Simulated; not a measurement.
The geometry is COD entry 1509151, unchecked; take it as a test cell. It differs from other determinations.

AgBr: DFT, PBE, all-electron LAPW, scalar-relativistic.

The relaxation starts from this cell:

```xyz
2
Lattice="0.0000 2.8702 2.8702 2.8702 0.0000 2.8702 2.8702 2.8702 0.0000" Properties=species:S:1:pos:R:3 pbc="T T T"
Ag    0.0000    0.0000    0.0000
Br    2.8702    2.8702    2.8702
```

Output:

```
The last accepted step is kept in <dir> (removed where the run ends without a failure and the disk answers)
LAPW: plane waves up to 7.798 Å⁻¹, error target 1.0e-3 eV per atom; small_component_spin mean_spin; Br in spheres of 1.316 Å, 25 of its electrons in bands, Dirac shells []; Ag in spheres of 1.468 Å, 19 of its electrons in bands, Dirac shells []
Engine: dft
Pseudopotentials: kind: all_electron
Pseudopotential: Ag, LAPW, valence charge 19, Koelling and Harmon's equation, gaussian nucleus
Pseudopotential: Br, LAPW, valence charge 25, Koelling and Harmon's equation, gaussian nucleus
Functional definition: PBE
  parameter kappa = 0.804
  parameter beta = 0.06672455060314922
  exchange = pbe_x(kappa = kappa, mu = beta*pi^2/3)
  correlation = pbe_c(beta = beta)
Crystal: 2 atoms, lattice volume = 47.287 Å³
Basis set: ecut = 231.68462148988004 eV, 339 PW (Γ), exchange–correlation at level 2
Bands: 27, of which v1, the nominal top of the filled ones, is band 22 counted from 1 (21 counted from 0)
Symmetry: 48 space group operations
Space group: Fm-3m (ITA 225), of the structure as read, at distance tolerance 3.6e-5 Å
k-points: 29 of 512
Non-local potential: Ag, projectors of the file, none
Non-local potential: Br, projectors of the file, none
Initial density: superposition of atomic densities (chi_scale 0.1, normalization cell, long waves kept (reshape's long-wave potential 0.00 eV rms))
Initial wavefunctions: plane waves of lowest kinetic energy (no species holds an atomic orbital)
Functional: x = pbe(κ = 0.804, μ = 0.2195149727645171), c = pbe(β = 0.06672455060314922)
iter 1 solved again at ethr=5.53e-4 eV; its pass at ethr=1.00e-1 eV (dr2=2.43e-1 eV) is discarded
SCF iter   1: F=—  HF=-215582.185217 eV  |F-HF|=—  |Δ(HF+E_count)|=         —  Δρ=1.55e-2  dr2=2.44e-1  ethr=5.53e-4  ⟨swp⟩=2.5  Hψ=5027  notcnv=0
preconditioner: auto → none  [insulator: Δε(μ)=0.576 eV  Ē_g=11.330 eV  σ=0.020 eV  W_gap=1.00  n_scr=14 (ndim 8)  ℏωp=22.9 eV  f_vac=0.083  D(μ)=0.00/eV (n_scr^D=0)  ε∞_Penn≈5.1]
iter 2 solved again at ethr=5.78e-6 eV; its pass at ethr=5.53e-4 eV (dr2=2.54e-3 eV) is discarded
SCF iter   2: F=—  HF=-215582.091157 eV  |F-HF|=—  |Δ(HF+E_count)|=   9.41e-2  Δρ=2.99e-3  dr2=2.55e-3  ethr=5.78e-6  ⟨swp⟩=2.0  Hψ=4120  notcnv=0
SCF iter   3: F=—  HF=-215582.069466 eV  |F-HF|=—  |Δ(HF+E_count)|=   2.17e-2  Δρ=2.55e-3  dr2=4.49e-3  ethr=5.78e-6  ⟨swp⟩=3.0  Hψ=2615  notcnv=0
SCF iter   4: F=—  HF=-215582.069267 eV  |F-HF|=—  |Δ(HF+E_count)|=   1.99e-4  Δρ=8.79e-4  dr2=4.67e-4  ethr=5.78e-6  ⟨swp⟩=2.0  Hψ=2344  notcnv=0
SCF iter   5: F=—  HF=-215582.069428 eV  |F-HF|=—  |Δ(HF+E_count)|=   1.61e-4  Δρ=1.64e-4  dr2=8.98e-6  ethr=1.06e-6  ⟨swp⟩=2.0  Hψ=2300  notcnv=0
SCF iter   6: F=—  HF=-215582.069439 eV  |F-HF|=—  |Δ(HF+E_count)|=   1.04e-5  Δρ=4.21e-5  dr2=8.12e-7  ethr=2.04e-8  ⟨swp⟩=2.9  Hψ=2331  notcnv=0
SCF iter   7: F=-215582.069440 eV  HF=-215582.069440 eV  |F-HF|=2.13e-8  |Δ(HF+E_count)|=   1.40e-6  Δρ=4.05e-6  dr2=7.94e-9  ethr=1.84e-9  ⟨swp⟩=3.0  Hψ=2400  notcnv=0
SCF 1 converged in 7 iterations: F = -215582.069440 eV  dr2 = 7.94e-9
relax step   1: F+E_penalty+E_count = -215582.06944024 eV  Δ(F+E_penalty+E_count) = +0.000e0 eV  max|allowed force component| = 1.183e-29 eV/Å  Δτ_max = 0.0000 Å  P = +2.325 GPa  Ω = 47.287 Å³  (7 SCF iters, accepted)
Crystal: 2 atoms, lattice volume = 50.267 Å³
Basis set: ecut = 222.43683191978403 eV, 339 PW (Γ), exchange–correlation at level 2
Initial density: handed on by an earlier stage of this run
Initial wavefunctions: those handed on with the density
iter 1 solved again at ethr=1.84e-6 eV; its pass at ethr=1.00e-1 eV (dr2=8.10e-4 eV) is discarded
SCF iter   1: F=—  HF=-215582.086622 eV  |F-HF|=—  |Δ(HF+E_count)|=         —  Δρ=8.55e-4  dr2=8.16e-4  ethr=1.84e-6  ⟨swp⟩=3.9  Hψ=4050  notcnv=0
preconditioner: auto → none  [insulator: Δε(μ)=0.702 eV  Ē_g=11.235 eV  σ=0.020 eV  W_gap=1.00  n_scr=14 (ndim 8)  ℏωp=22.2 eV  f_vac=0.124  D(μ)=0.00/eV (n_scr^D=0)  ε∞_Penn≈4.9]
iter 2 solved again at ethr=4.00e-8 eV; its pass at ethr=1.84e-6 eV (dr2=1.76e-5 eV) is discarded
SCF iter   2: F=—  HF=-215582.086361 eV  |F-HF|=—  |Δ(HF+E_count)|=   2.61e-4  Δρ=1.61e-4  dr2=1.76e-5  ethr=4.00e-8  ⟨swp⟩=2.0  Hψ=3857  notcnv=0
SCF iter   3: F=—  HF=-215582.086352 eV  |F-HF|=—  |Δ(HF+E_count)|=   8.27e-6  Δρ=1.27e-4  dr2=1.66e-5  ethr=4.00e-8  ⟨swp⟩=2.5  Hψ=2282  notcnv=0
SCF iter   4: F=—  HF=-215582.086352 eV  |F-HF|=—  |Δ(HF+E_count)|=   1.78e-8  Δρ=3.05e-5  dr2=6.44e-7  ethr=3.78e-8  ⟨swp⟩=2.0  Hψ=2262  notcnv=0
SCF iter   5: F=-215582.086353 eV  HF=-215582.086353 eV  |F-HF|=3.06e-8  |Δ(HF+E_count)|=   4.00e-7  Δρ=6.45e-6  dr2=3.08e-8  ethr=1.46e-9  ⟨swp⟩=3.0  Hψ=2353  notcnv=0
SCF 2 converged in 5 iterations: F = -215582.086353 eV  dr2 = 3.08e-8
relax step   2: F+E_penalty+E_count = -215582.08635277 eV  Δ(F+E_penalty+E_count) = -1.691e-2 eV  max|allowed force component| = 5.719e-30 eV/Å  Δτ_max = 0.0000 Å  P = -0.338 GPa  Ω = 50.267 Å³  (5 SCF iters, accepted)
Crystal: 2 atoms, lattice volume = 49.868 Å³
Basis set: ecut = 223.6198661674197 eV, 339 PW (Γ), exchange–correlation at level 2
iter 1 solved again at ethr=3.22e-8 eV; its pass at ethr=1.00e-1 eV (dr2=1.41e-5 eV) is discarded
SCF iter   1: F=—  HF=-215582.086829 eV  |F-HF|=—  |Δ(HF+E_count)|=         —  Δρ=1.23e-4  dr2=1.68e-5  ethr=3.22e-8  ⟨swp⟩=4.9  Hψ=4070  notcnv=0
preconditioner: auto → none  [insulator: Δε(μ)=0.689 eV  Ē_g=11.273 eV  σ=0.020 eV  W_gap=1.00  n_scr=14 (ndim 8)  ℏωp=22.3 eV  f_vac=0.124  D(μ)=0.00/eV (n_scr^D=0)  ε∞_Penn≈4.9]
iter 2 solved again at ethr=4.96e-10 eV; its pass at ethr=3.22e-8 eV (dr2=2.18e-7 eV) is discarded
SCF iter   2: F=—  HF=-215582.086822 eV  |F-HF|=—  |Δ(HF+E_count)|=   7.04e-6  Δρ=1.86e-5  dr2=2.18e-7  ethr=4.96e-10  ⟨swp⟩=2.0  Hψ=3857  notcnv=0
SCF iter   3: F=—  HF=-215582.086822 eV  |F-HF|=—  |Δ(HF+E_count)|=   3.51e-7  Δρ=1.63e-5  dr2=2.79e-7  ethr=4.96e-10  ⟨swp⟩=3.0  Hψ=2347  notcnv=0
SCF iter   4: F=-215582.086822 eV  HF=-215582.086822 eV  |F-HF|=1.21e-8  |Δ(HF+E_count)|=   4.99e-8  Δρ=4.78e-6  dr2=2.03e-8  ethr=4.96e-10  ⟨swp⟩=2.0  Hψ=2262  notcnv=0
SCF 3 converged in 4 iterations: F = -215582.086822 eV  dr2 = 2.03e-8
relax step   3: F+E_penalty+E_count = -215582.08682152 eV  Δ(F+E_penalty+E_count) = -4.687e-4 eV  max|allowed force component| = 3.287e-31 eV/Å  Δτ_max = 0.0000 Å  P = -0.037 GPa  Ω = 49.868 Å³  (4 SCF iters, accepted)
iter 1 solved again at ethr=4.62e-11 eV; its pass at ethr=1.00e-1 eV (dr2=2.03e-8 eV) is discarded
SCF iter   1: F=—  HF=-215582.086822 eV  |F-HF|=—  |Δ(HF+E_count)|=         —  Δρ=4.77e-6  dr2=2.03e-8  ethr=4.62e-11  ⟨swp⟩=4.0  Hψ=3895  notcnv=0
preconditioner: auto → none  [insulator: Δε(μ)=0.690 eV  Ē_g=11.272 eV  σ=0.020 eV  W_gap=1.00  n_scr=14 (ndim 8)  ℏωp=22.3 eV  f_vac=0.124  D(μ)=0.00/eV (n_scr^D=0)  ε∞_Penn≈4.9]
SCF iter   2: F=-215582.086822 eV  HF=-215582.086822 eV  |F-HF|=8.73e-10  |Δ(HF+E_count)|=   5.77e-7  Δρ=2.97e-6  dr2=8.40e-9  ethr=4.62e-11  ⟨swp⟩=2.9  Hψ=2292  notcnv=0
SCF 4 converged in 2 iterations: F = -215582.086822 eV  dr2 = 8.40e-9
relax step   4: F+E_penalty+E_count = -215582.08682186 eV  Δ(F+E_penalty+E_count) = -3.447e-7 eV  max|allowed force component| = 9.039e-32 eV/Å  Δτ_max = 0.0000 Å  P = -0.037 GPa  Ω = 49.868 Å³  stress off target by 3.72e-2 GPa  SCF on the basis re-selected at this cell (its energy is not comparable with the rows above)  (2 SCF iters)
basis re-selected at this cell: Δ(F+E_penalty+E_count) = -3.447e-7 eV, ΔP = +0.000 GPa vs the last step (what re-selecting the basis moved, after the strain that the cell walked since its last selection, with what the two solves' SCF thresholds leave and, on support functions, any second-order correction that the steps lacked; it is no measure of the basis error at this ecutwfc). This SCF's stress stands 3.72e-2 GPa from its target on what of the cell is left free (relax.cell.stress_tol is 5.00e-2 GPa) and its largest allowed force component is 9.04e-32 eV/Å (relax.f_tol is 5.00e-3 eV/Å): within both
SCF converged after 2 iterations
Free energy (F): -215582.086822 eV
Harris-Foulkes:  -215582.086822 eV  (|F-HF|=8.73e-10)
Internal energy: -215582.086822 eV  (E = F + TS)
E sigma→0 (E₀):  -215582.086822 eV
Fermi energy:    9.469245 eV
--- Per-component energies (eV) ---
  E_band       = -2239.611420
  E_kinetic    = 223954.544134
  E_xc         = -6578.297493
  E_electrostatic = -432958.333463  (all electrons and nuclei)
  E_smearing   = -0.000000  (= −TS)
  E_closure    = 0.000000  (closes the sum)
  E_atoms      = -215577.112466  (free atoms, spherical and without spin; not in F)
  Σ components = -215582.086822   (vs F -215582.086822, Δ=0.00e0)
  Basis errors (estimates in eV, not in F): energy 3.4e-4 per atom: plane waves 3.3e-4 (1.8e-4 summed), levels above the bands 9.8e-199, relativity 4.8e-8, radial functions 1.1e-5, core shells 1.9e-7; eigenvalues (radial functions only) 2.7e-6; not estimated: angular momenta, meshes, grids; target (lapw.basis_error) 1.0e-3; muffin-tin radii Br 1.340 Å, Ag 1.494 Å
--- Forces (eV/Å), atoms counted from 1 ---
  atom   1  Ag     0.00000000     0.00000000    -0.00000000
  atom   2  Br     0.00000000     0.00000000    -0.00000000
  max |Σ_I F_I| component: 1.28e-30 eV/Å
--- Stress (GPa, compression-positive) ---
       -0.037176       0.000000      -0.000000
        0.000000      -0.037176       0.000000
       -0.000000       0.000000      -0.037176
  P = ⅓ Tr σ = -0.0372 GPa (-0.372 kbar)
--- Relaxed structure (3 steps of the walk, 3 accepted, 1 SCFs on fresh bases) ---
  F+E_penalty+E_count = -215582.08682186 eV   max|allowed force component| = 9.039e-32 eV/Å   (the final SCF, on the basis selected at the relaxed cell)
  cell:  # Å, volume = 49.8682 Å³
    - [6.08260036426911e-34, 2.9214469648765675, 2.9214469648765675]
    - [2.9214469648765675, 1.910764512335846e-34, 2.9214469648765675]
    - [2.9214469648765675, 2.9214469648765675, -9.872283313735207e-35]
  atoms:
    - { symbol: Ag, position: [-1.789388423961317e-33, 1.252571896772916e-33, 5.368165271883766e-34] }
    - { symbol: Br, position: [0.5, 0.5, 0.5] }
```

Run time: the run behind this (2 atoms in its input) took 18 s of wall time on one thread of Arm Neoverse V1. Launch command: `dft run input.yaml --threads 1 --pin off --max-ram 2048MiB --backend cpu --events-out ev --progress --plain --runs-dir out`. The host was shared with other jobs. The program was a development build.
